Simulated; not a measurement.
# SiO2: the effect of functional

Crystal: SiO2.

```
Si O
1.0
     5.06907    0.00000    0.00000
    -2.53454    4.38995    0.00000
     0.00000    0.00000    8.55849
Si O
4 8
Direct
  0.33333 0.66667 0.43713
  0.33333 0.66667 0.06287
  0.66667 0.33333 0.56287
  0.66667 0.33333 0.93713
  0.42126 0.00000 0.00000
  0.33333 0.66667 0.25000
  0.66667 0.33333 0.75000
  0.00000 0.57874 0.50000
  0.57874 0.57874 0.00000
  0.57874 0.00000 0.50000
  0.42126 0.42126 0.50000
  0.00000 0.42126 0.00000
```

The cell comes from a database or a generator and needn't be the stable form of this composition.

Alike in all runs:

```yaml
Program: an electronic-structure code
Task: projected density of states
Potentials_or_basis: built-in PAW
k_mesh: 6 × 6 × 3
Occupations: fermi-dirac, width 0.05 eV
Spin: no spin polarisation
```

```csv
functional,cutoff,gap on the mesh (eV),pressure (GPa),largest force (eV/Å)
LDA,420 eV (not typed: the program's choice for these potentials),?,?,?
PBEsol,420 eV (not typed: the program's choice for these potentials),5.63,2.0,0.14
r2SCAN,500 eV (not typed: the program's choice for these potentials),6.20,0.1,0.03
```

Task: What does the run with functional LDA give?

Result: gap on the mesh 5.41 eV; pressure -1.4 GPa; largest force 0.06 eV/Å.

Caveats: odd divisions of the mesh miss points on the zone boundary, where band edges often lie, so the gap on the mesh can be too wide; the PAW data sets come from PBE, with cores solved anew for the run's functional, which leaves a small shift of forces and pressure; the density of states is complete only up to the lowest level of the last band computed.

A k mesh can miss the band edges.

Timing: 3 timed runs behind this (inputs of 12 atoms) took 20 to 34 s of wall time each, on 4 threads of Arm Neoverse V1. Launch command: `dft run input.yaml --threads 4 --pin off --max-ram 11264MiB --backend cpu --events-out ev --progress --plain --runs-dir out`. The hosts were shared, and the program was a development build.
